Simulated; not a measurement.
# SiO$_{2}$: moving O off its site

SiO$_{2}$, P6_422, a = 5.039 Å, c = 5.525 Å. This isn't the usual stable structure of the compound. The program: LDA, PAW, 420 eV, Γ-centred 6×6×4 mesh on 9 atoms, Gaussian smearing 0.05 eV; no spin polarisation.

```yaml
crystal:
  lattice:
    - [5.03870, 0.00000, 0.00000]
    - [-2.51935, 4.36364, 0.00000]
    - [0.00000, 0.00000, 5.52485]
  atoms:
    - { symbol: Si, position: [0.00000, 0.50000, 0.33333] }
    - { symbol: Si, position: [0.50000, 0.50000, 0.66667] }
    - { symbol: Si, position: [0.50000, 0.00000, 0.00000] }
    - { symbol: O, position: [0.58439, 0.79220, 0.83333] }
    - { symbol: O, position: [0.79220, 0.58439, 0.50000] }
    - { symbol: O, position: [0.79220, 0.20780, 0.16667] }
    - { symbol: O, position: [0.41561, 0.20780, 0.83333] }
    - { symbol: O, position: [0.20780, 0.41561, 0.50000] }
    - { symbol: O, position: [0.20780, 0.79220, 0.16667] }
```

Atom 4 (O) moves by x along the unit vector (0.707, -0.707, 0.000), with its periodic images; all else is held. y is the free energy of the cell over the start, F the force along the path summed over the moved atoms.

| x (Å) | y (meV) | F (eV/Å) |
| --- | --- | --- |
| -0.2000 | ? | ? |
| -0.1333 | 376.5 | 5.85 |
| -0.0667 | 91.3 | 2.78 |
| 0.0000 | 0.0 | 0.00 |
| 0.0333 | 21.9 | -1.31 |
| 0.0667 | 87.2 | -2.59 |
| 0.1000 | 194.5 | -3.85 |
| 0.1333 | 343.3 | -5.09 |
| 0.1667 | 534.0 | -6.33 |
| 0.2000 | 765.3 | -7.57 |

Q: Fit y = c2 x² + c3 x³ + c4 x⁴ to the energies of the other rows, give the force constant, and predict energy and force of the missing row.

A: Least squares on the rows shown. y = 20029 x² − 7005.2 x³ + 12657 x⁴. The force constant is 2 c2 = 40.1 eV/Å² (for all images moving together, not for a lone atom). The force −dy/dx at the missing row is 9.26 eV/Å (computed 9.34). At x = -0.2000 the fit asked for gives 877.5 meV. The run gave 880.2 meV, so the fit is 2.7 meV too low, a small miss on the scale of the series. The form still works here, 20 % of the fitted range beyond its end.

Cost: 10 of the runs behind this (LDA single point; inputs of 9 atoms) took 7.6 to 21 s of wall time each (median 9.4 s), on 2 threads of AMD EPYC (Zen 3) or virtual AMD Turin (Zen 5). Launch command: `dft run input.yaml --threads 2 --pin off --max-ram 5120MiB --backend cpu --events-out ev --progress --plain --runs-dir out`. The hosts were shared, so the times are rough. The program was a development build.
